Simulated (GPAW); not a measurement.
# PbSe (Clausthalite) (Fm-3m) in GPAW: equation of state with BLYP

Aim: the equation of state of PbSe (Clausthalite) with BLYP.

Program: GPAW 26.7.0. These are calculated values, not measurements. Logs are shortened: lines on timing, memory, paths and dates and some standing lists are left out, and cuts for length are marked. The log counts tension as positive stress, the text compression.

## Step 1: The crystal as given

Symmetry: Fm-3m, No. 225, cubic system. Conventional cell: a = 6.121 Å, b = 6.121 Å, c = 6.121 Å, α = 90.00°, β = 90.00°, γ = 90.00°. Pb (site symmetry m-3m) has 6 Se at 3.06 Å as nearest neighbours. Se (site symmetry m-3m) is surrounded by 6 Pb at 3.06 Å.

## Step 2: Equation of state, BLYP

File run.py:

```python
from ase import Atoms
from ase.eos import EquationOfState
from ase.io import Trajectory
from ase.units import GPa
from gpaw import GPAW, PW, setup_paths

setup_paths.insert(0, '.')

atoms = Atoms(['Pb', 'Se'],
              cell=[[0.0, 3.06065, 3.06065],
                    [3.06065, 0.0, 3.06065],
                    [3.06065, 3.06065, 0.0]],
              scaled_positions=[[0.0, 0.0, 0.0],
                                [0.5, 0.5, 0.5]],
              pbc=True)

traj = Trajectory('eos.traj', 'w')
volumes, energies = [], []
for x in [0.94, 0.96, 0.98, 1.0, 1.02, 1.04, 1.06]:
    a = atoms.copy()
    a.set_cell(atoms.cell * x**(1 / 3), scale_atoms=True)
    calc = GPAW(mode=PW(600),
                xc='BLYP',
                kpts={'size': (6, 6, 6), 'gamma': True},
                occupations={'name': 'fermi-dirac', 'width': 0.05},
                nbands=19,
                convergence={'density': 1e-05, 'energy': 1e-05},
                eigensolver='davidson',
                maxiter=150,
                txt=f'eos-{x:.2f}.txt')
    a.calc = calc
    energies.append(a.get_potential_energy(force_consistent=True))
    volumes.append(a.get_volume())
    p = -a.get_stress()[:3].mean() / GPa
    calc.write(f'eos-{x:.2f}.gpw')
    traj.write(a)
    print(f'{x:.2f} {volumes[-1]:10.4f} A^3 {energies[-1]:14.6f} eV {p:9.3f} GPa', flush=True)

v0, e0, B = EquationOfState(volumes, energies, eos='birchmurnaghan').fit()
print(f'V0 = {v0:.4f} A^3, E0 = {e0:.6f} eV, B0 = {B / GPa:.2f} GPa')
```

Potentials or basis: PAW data sets generated in the run's folder for this functional, pw.

On the command line:

```sh
$ gpaw-setup -f BLYP Pb Se
$ OMP_NUM_THREADS=1 python run.py
```

What it wrote:

```text
__  _  _
 | _ |_)|_||  |
 |__||  | ||/\| - 26.7.0

Input parameters:
  mode=PW(ecut=600.0),
  convergence={'density': 1e-05, 'energy': 1e-05},
  eigensolver=Davidson(niter=2),
  kpts=MonkhorstPack(size=(6, 6, 6), gamma=True),
  maxiter=150,
  nbands=19,
  occupations=Occupations(name='fermi-dirac', width=0.05),
  xc=XC(name='BLYP')

Diagonalizing LCAO Hamiltonian
Converting LCAO to pw mode

                Se

       Pb

Atoms  # Å, Bohr magnetons
|   | symbol |        x |        y |        z |    initial magnetic moments |
|---|--------|----------|----------|----------|-----------------------------|
| 0 |     Pb | 0.000000 | 0.000000 | 0.000000 | ( 0.0000,  0.0000,  0.0000) |
| 1 |     Se | 3.019285 | 3.019285 | 3.019285 | ( 0.0000,  0.0000,  0.0000) |

Unit cell  # Å
| periodic |        x |        y |        z |  lengths |    angles |
|----------|----------|----------|----------|----------|-----------|
|      yes | 0.000000 | 3.019285 | 3.019285 | 4.269914 | 60.000000 |
|      yes | 3.019285 | 0.000000 | 3.019285 | 4.269914 | 60.000000 |
|      yes | 3.019285 | 3.019285 | 0.000000 | 4.269914 | 60.000000 |

Number of symmetries: 48
Symmetry operations  # r_c * U_cc + t_c -> r_c
|    | kind |            matrix            |
|----|------|------------------------------|
|  0 |  σ   |  1, 0, 0,  1, 0,-1,  1,-1, 0 |
|  1 |  C2  |  1, 0, 0,  1,-1, 0,  1, 0,-1 |
|  2 |  E   |  1, 0, 0,  0, 1, 0,  0, 0, 1 |
|  3 |  σ   |  1, 0, 0,  0, 0, 1,  0, 1, 0 |
|  4 |  C4  |  1, 0,-1,  1, 0, 0,  1,-1, 0 |
|  5 |  S6  |  1, 0,-1,  1,-1, 0,  1, 0, 0 |
|  6 |  σ   |  1, 0,-1,  0, 1,-1,  0, 0,-1 |
|  7 |  C3  |  1, 0,-1,  0, 0,-1,  0, 1,-1 |
|  8 |  S6  |  1,-1, 0,  1, 0, 0,  1, 0,-1 |
|  9 |  C4  |  1,-1, 0,  1, 0,-1,  1, 0, 0 |
| 10 |  C3  |  1,-1, 0,  0,-1, 1,  0,-1, 0 |
| 11 |  σ   |  1,-1, 0,  0,-1, 0,  0,-1, 1 |
| 12 |  σ   |  0, 1, 0,  1, 0, 0,  0, 0, 1 |
| 13 |  C4  |  0, 1, 0,  0, 1,-1, -1, 1, 0 |
| 14 |  C3  |  0, 1, 0,  0, 0, 1,  1, 0, 0 |
| 15 |  S6  |  0, 1, 0, -1, 1, 0,  0, 1,-1 |
| 16 |  C2  |  0, 1,-1,  1, 0,-1,  0, 0,-1 |
| 17 |  σ   |  0, 1,-1,  0, 1, 0, -1, 1, 0 |
| 18 |  S4  |  0, 1,-1,  0, 0,-1,  1, 0,-1 |
| 19 |  C4  |  0, 1,-1, -1, 1, 0,  0, 1, 0 |
| 20 |  C3  |  0, 0, 1,  1, 0, 0,  0, 1, 0 |
| 21 |  σ   |  0, 0, 1,  0, 1, 0,  1, 0, 0 |
| 22 |  S6  |  0, 0, 1,  0,-1, 1, -1, 0, 1 |
| 23 |  C4  |  0, 0, 1, -1, 0, 1,  0,-1, 1 |
| 24 |  S4  |  0, 0,-1,  1, 0,-1,  0, 1,-1 |
| 25 |  C3  |  0, 0,-1,  0, 1,-1,  1, 0,-1 |
| 26 |  C2  |  0, 0,-1,  0,-1, 0, -1, 0, 0 |
| 27 |  S6  |  0, 0,-1, -1, 0, 0,  0,-1, 0 |
| 28 |  S4  |  0,-1, 1,  1,-1, 0,  0,-1, 0 |
| 29 |  C4  |  0,-1, 1,  0, 0, 1, -1, 0, 1 |
| 30 |  C2  |  0,-1, 1,  0,-1, 0,  1,-1, 0 |
| 31 |  σ   |  0,-1, 1, -1, 0, 1,  0, 0, 1 |
| 32 |  C3  |  0,-1, 0,  1,-1, 0,  0,-1, 1 |
| 33 |  S6  |  0,-1, 0,  0, 0,-1, -1, 0, 0 |
| 34 |  S4  |  0,-1, 0,  0,-1, 1,  1,-1, 0 |
| 35 |  C2  |  0,-1, 0, -1, 0, 0,  0, 0,-1 |
| 36 |  C2  | -1, 1, 0,  0, 1, 0,  0, 1,-1 |
| 37 |  S6  | -1, 1, 0,  0, 1,-1,  0, 1, 0 |
| 38 |  S4  | -1, 1, 0, -1, 0, 1, -1, 0, 0 |
| 39 |  C3  | -1, 1, 0, -1, 0, 0, -1, 0, 1 |
| 40 |  S6  | -1, 0, 1,  0, 0, 1,  0,-1, 1 |
| 41 |  C2  | -1, 0, 1,  0,-1, 1,  0, 0, 1 |
| 42 |  C3  | -1, 0, 1, -1, 1, 0, -1, 0, 0 |
| 43 |  S4  | -1, 0, 1, -1, 0, 0, -1, 1, 0 |
| 44 |  C2  | -1, 0, 0,  0, 0,-1,  0,-1, 0 |
| 45 |  i   | -1, 0, 0,  0,-1, 0,  0, 0,-1 |
| 46 |  σ   | -1, 0, 0, -1, 1, 0, -1, 0, 1 |
| 47 |  C2  | -1, 0, 0, -1, 0, 1, -1, 1, 0 |

BZ-sampling:
  Number of BZ points: 216
  Number of IBZ points: 16

  Monkhorst-Pack size: [6, 6, 6]
  Monkhorst-Pack shift: [0.08333333333333333, 0.08333333333333333, 0.08333333333333333]

K-points  # in reciprocal-cell coordinates
|     |                                coordinates |     weight |
|-----|--------------------------------------------|------------|
|   0 | (  0.00000000,   0.00000000,   0.00000000) | 0.00462963 |
|   1 | (  0.16666667,   0.16666667,   0.00000000) | 0.02777778 |
|   2 | (  0.16666667,   0.16666667,   0.16666667) | 0.03703704 |
|   3 | (  0.33333333,   0.16666667,   0.16666667) | 0.05555556 |
|   4 | (  0.33333333,   0.33333333,  -0.33333333) | 0.05555556 |
|   5 | (  0.33333333,   0.33333333,   0.00000000) | 0.02777778 |
|   6 | (  0.33333333,   0.33333333,   0.16666667) | 0.11111111 |
|   7 | (  0.33333333,   0.33333333,   0.33333333) | 0.03703704 |
|   8 | (  0.50000000,   0.33333333,  -0.33333333) | 0.11111111 |
|   9 | (  0.50000000,   0.33333333,  -0.16666667) | 0.05555556 |
| ... |                                            |            |
|  15 | (  0.50000000,   0.50000000,   0.50000000) | 0.01851852 |

Plane wave coefficients: 1868
Cutoff: 600.0 eV

Spin-components: 1 (collinear spins)
Bands:           19
Projectors:      11
Spin-degeneracy: 2
Datatype:        complex128

Parallelization:
  kpt:    1
  domain: 1
  band:   1

Density:
  Valence electrons: 20.0
  Components: 1
  Grid points: [25 25 25]
  Charge: 0.0  # |e|

Potential:
  Grid points: [25 25 25]

species:
  Pb:
    name:    Lead
    Z:       82.0
    valence: 14
    core:    68
    charge:  0.0  # [|e|]
    compensation charges:
      type: gauss
      rc: 0.38  # [Å]
      lmax: 2
    cutoffs:
      filter: 2.36  # [Å]
      core: 2.43  # [Å]
    projectors
    | kind |    occ | energy [eV] | rcut [Å] |
    |------|--------|-------------|----------|
    |   6s |  2.000 |     -11.882 |    1.259 |
    |   6p |  2.000 |      -3.433 |    1.275 |
    |   5d | 10.000 |     -20.985 |    1.217 |
    |    s |        |      15.329 |    1.259 |
    |    p |        |      23.778 |    1.275 |
    |    d |        |       6.227 |    1.217 |

    Using partial waves for Pb as LCAO basis

  Se:
    name:    Selenium
    Z:       34.0
    valence: 6
    core:    28
    charge:  0.0  # [|e|]
    compensation charges:
      type: gauss
      rc: 0.27  # [Å]
      lmax: 2
    cutoffs:
      filter: 1.77  # [Å]
      core: 2.67  # [Å]
    projectors
    | kind |    occ | energy [eV] | rcut [Å] |
    |------|--------|-------------|----------|
    |   4s |  2.000 |     -17.183 |    0.847 |
    |   4p |  4.000 |      -6.370 |    1.005 |
    |    s |        |      10.028 |    0.847 |
    |    p |        |      20.842 |    1.005 |
    |    d |        |       0.000 |    0.847 |

    Using partial waves for Se as LCAO basis

Reference energy: -633418.485990  # eV

eigensolver:
  Davidson
  Converge bands: occupied
  niter=2

density mixing:
  MSR1-Mixer
  Pratt-step length: 0.05
  Maximum mixing coefficient: 0.75
  Old densities: 10
  SVD Regularization: 0.005
  Good broyden scale: 1.0
  Trust region scale: 1.0
  Backstep threshold: 4.0
  History deletion threshold: 6.0
  Fourier metric: weight=20.0, sigma=0.015

occupation numbers:
  Fermi-Dirac:
    width: 0.0500  # eV

poisson solver:
  ecut: 4800.0  # eV

xc functional:
  name: BLYP with 2 nearest neighbor stencil

convergence criteria:
- Maximum integral of absolute [dens]ity change: 1e-05 electrons / valence electron
- Maximum [total energy] change in last 3 cyles: 1e-05 eV / valence electron
- Maximum integral of absolute [eigenst]ate change: 4e-08 eV^2 / valence electron
maximum number of iterations: 150

SCF iterations
|iter     | |      energy | eigst |  dens |
|---------|-|-------------|-------|-------|
|iter:   1| |   -7.448797 | -0.24 |       |
|iter:   2| |   -7.377022 | -1.59 | -1.19 |
|iter:   3| |   -7.138294 | -1.81 | -1.24 |
|iter:   4| |   -7.139428 | -3.54 | -1.87 |
|iter:   5| |   -7.140053 | -4.21 | -2.24 |
|iter:   6| |   -7.140066 | -5.16 | -3.29 |
|iter:   7| |   -7.140070c| -6.42 | -3.81 |
|iter:   8| |   -7.140071c| -6.93 | -4.21 |
|iter:   9| |   -7.140071c| -7.74c| -5.03c|

Converged in 9 steps
Energy contributions relative to reference atoms: (reference = -633418.485990)

Energy contributions:
  Kinetic:          28.866766
  Coulomb:         -27.662537
  Zero:              0.074706
  External:          0.000000
  Xc:               -8.418491
  Entropy:          -0.001032
  Spinorbit:         0.000000
  ----------------------------
  Free energy:      -7.140587
  Extrapolated:     -7.140071

dipole moment: (-25.651883, -25.651883, -25.651883)  # |e|*Ang

Fermi level: 7.235
Eigenvalues  # (at kpt = [0.000, 0.000, 0.000])
| band index |      eig [eV] | occ [0-2] |
|------------|---------------|-----------|
|          0 |        -9.867 |     2.000 |
|        ... |               |           |
|          2 |        -9.858 |     2.000 |
|          3 |        -9.858 |     2.000 |
|          4 |        -9.858 |     2.000 |
|          5 |        -6.882 |     2.000 |
|          6 |         0.742 |     2.000 |
|          7 |         5.009 |     2.000 |
[... 9 lines left out ...]
|         17 |        16.066 |     0.000 |
|         18 |        16.297 |     0.000 |

Gap: 0.244 eV
Transition (v -> c):
  (s=0, k=15, n=9, [0.50, 0.50, 0.50]) -> (s=0, k=15, n=10, [0.50, 0.50, 0.50])
No difference between direct/indirect transitions

Stress tensor  # eV/Ang^3
|         x |         y |         z |
|-----------|-----------|-----------|
| -0.052983 | -0.000000 | -0.000000 |
| -0.000000 | -0.052983 |  0.000000 |
| -0.000000 |  0.000000 | -0.052983 |

# Writing to eos-0.96.gpw (mode='')
```

stdout:

```text
0.94    53.9013 A^3      -7.073783 eV    10.107 GPa
0.96    55.0481 A^3      -7.140587 eV     8.489 GPa
0.98    56.1949 A^3      -7.196057 eV     7.014 GPa
1.00    57.3418 A^3      -7.241426 eV     5.671 GPa
1.02    58.4886 A^3      -7.277648 eV     4.454 GPa
1.04    59.6354 A^3      -7.305555 eV     3.350 GPa
1.06    60.7823 A^3      -7.325937 eV     2.349 GPa
<dir> UserWarning: The minimum volume of your fit is not in your volumes.  You may not have a minimum in your dataset!
  warnings.warn(
V0 = 64.0560 A^3, E0 = -7.348928 eV, B0 = 40.01 GPa
```

Wall time 71 s (1 thread of Arm Neoverse V1, shared host); peak memory 0.26 GiB.

Results:

```
Equilibrium volume : 32.03 Å³/atom (rough: see the caveat)
Bulk modulus       : 40 GPa (rough)
```

Energy against volume, from the lowest point:
| volume (Å³/atom) | energy (meV/atom) |
| --- | --- |
| 26.951 | 126.08 |
| 27.524 | 92.67 |
| 28.097 | 64.94 |
| 28.671 | 42.26 |
| 29.244 | 24.14 |
| 29.818 | 10.19 |
| 30.391 | 0.00 |

Caveat: the minimum lies near or beyond the end of the volumes run. Spin-orbit coupling is left out, which matters for the levels of Pb.
